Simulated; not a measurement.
KBr and RbBr in the rock salt type

Theory: DFT PBE, scalar-relativistic, plane waves, PAW. All cells share a 420 eV cutoff and Γ-centred k meshes spaced about 0.3 Å⁻¹ or finer (0.25 for metals, 2π included). No spin polarisation.

Energies over the elements count from the elements' standard structures at the same level, with no fitted energy shifts. The references include crystalline Br.

KBr in the rock salt type (Fm-3m (No. 225); COD) has a = 6.705 Å, 37.69 Å³/atom, shortest distance 3.35 Å (K–Br), formation energy -1.769 eV/atom, a gap of 4.31 eV on its mesh:

```cif
data_structure
_symmetry_space_group_name_H-M 'Fm-3m'
_symmetry_Int_Tables_number 225
_cell_length_a 6.7054
_cell_length_b 6.7054
_cell_length_c 6.7054
_cell_angle_alpha 90.000
_cell_angle_beta 90.000
_cell_angle_gamma 90.000
_cell_volume 301.50
loop_
_atom_site_label
_atom_site_type_symbol
_atom_site_symmetry_multiplicity
_atom_site_Wyckoff_symbol
_atom_site_fract_x
_atom_site_fract_y
_atom_site_fract_z
_atom_site_occupancy
K1 K 4 a 0.00000 0.00000 0.00000 1
Br1 Br 4 b 0.50000 0.00000 0.00000 1
```

Q: Predict cell, gap and energy of RbBr in the same type.

A: RbBr (COD) has a = 7.017 Å, 43.19 Å³/atom, shortest distance 3.51 Å (Rb–Br), formation energy -1.770 eV/atom, a gap of 4.19 eV on its mesh. The volume per atom changes by +14.6 % and the formation energy by -0.001 eV/atom (from unrounded values). The gap narrows by 0.12 eV. The covalent radius goes from 2.03 Å (K) to 2.20 Å (Rb), a change of +0.17 Å, and the shortest distance changes by +0.16 Å; the electronegativity goes from 0.82 to 0.82.

```
Rb Br
1.0
     0.00000    3.50868    3.50868
     3.50868    0.00000    3.50868
     3.50868    3.50868    0.00000
Rb Br
1 1
Direct
  0.00000 0.00000 0.00000
  0.50000 0.50000 0.50000
```

Kohn–Sham gaps at this level usually fall short of measured ones. The reference form of Br is held partly by dispersion forces, which this level lacks. Whether either cell is stable depends on other phases, which aren't compared here.
